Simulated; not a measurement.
Varying the input for SnSb

All trials start from this input:

```yaml
crystal:
  lattice:
    - [2.153413929, 1.2432741116, 3.5737475825]
    - [-2.153413929, 1.2432741116, 3.5737475825]
    - [0.0, -2.4865482231, 3.5737475825]
  atoms:
    - { symbol: Sn, position: [0.0, 0.0, 0.0] }
    - { symbol: Sb, position: [0.5, 0.5, 0.5] }
basis:
  ecutwfc: 420
kpoints:
  mp_grid: { grid: [6, 6, 6] }
hamiltonian:
  xc: pbe
scf:
  occupations: { method: gaussian, width: 0.1 }
output:
  forces: true
  stress: true
  eigenvalues: true
```

Command:

```bash
dft run input.yaml --threads 1 --pin off --max-ram 1331MiB --backend cpu --events-out ev --progress --plain --runs-dir out
```

The run converges in 6 SCF iterations on 32 irreducible k-points: pressure 1.66 GPa, no gap. Time: 3.6 s on 1 thread of Arm Neoverse N1, on a shared host, peak memory 0.33 GiB.

Settings here are deliberately varied, not converged. Each trial's input is given as a difference from the reference's; energies are extrapolated to zero smearing where there is one, and pressure is positive in compression. Charged cells sit in a uniform background, and their pressures hang on that convention.

Trial 1:

```diff
 basis:
-  ecutwfc: 420
+  ecutwfc: 500
 kpoints:
-  mp_grid: { grid: [6, 6, 6] }
+  mp_grid: { grid: [3, 3, 3] }
 hamiltonian:
-  xc: pbe
+  xc: r2scan
```

The run converges in 7 SCF iterations on 6 irreducible k-points: pressure 1.61 GPa, no gap. It took 4.7 s.

Trial 2:

```diff
+total_charge: 0.5
 scf:
+  lower_state_search: "off"
+  n_extra_bands: 0
+  max_iter: 76
```

The program refuses the input:

```text
Error: inconsistent input (scf.n_extra_bands, scf.occupations.method): n_bands = 15 leaves no empty band above the 15 bands per channel that the deck's 28.5 electrons occupy, and the occupations search for the Fermi level (a smearing at a finite width, or tetrahedra): a level found among occupied bands alone can fill a metal as an insulator …
```

Next try, with these keys changed back:

```diff
 scf:
-  n_extra_bands: 0
```

The run converges in 8 SCF iterations on 32 irreducible k-points: pressure 2.78 GPa (with the neutralising background of the charged cell), no gap. It took 4.5 s.

Trial 3:

```diff
 basis:
-  ecutwfc: 420
+  ecutwfc: "10 Ha"
 kpoints:
-  mp_grid: { grid: [6, 6, 6] }
+  mp_grid: { grid: [3, 3, 3] }
 hamiltonian:
-  xc: pbe
+  xc: r2scan
+  dispersion: d3bjatm
```

The run converges in 7 SCF iterations on 6 irreducible k-points: pressure 0.96 GPa (unreliable at so low a cutoff), no gap. It took 2.6 s. It warns that the cutoff lies under the recommended one, 500 eV for these potentials.

Trial 4:

```diff
 basis:
-  ecutwfc: 420
+  ecutwfc: "48 Ry"
 kpoints:
-  mp_grid: { grid: [6, 6, 6] }
+  mp_grid: { grid: [3, 6, 1] }
 scf:
+  max_iter: 15
+  convergence: { dr2_threshold: "1e-20 eV" }
```

The run converges in 15 SCF iterations on 10 irreducible k-points: energy 1.35 eV per atom above the reference, pressure 9.77 GPa, no gap. It took 5.1 s. It warns that the mesh lowers the symmetry.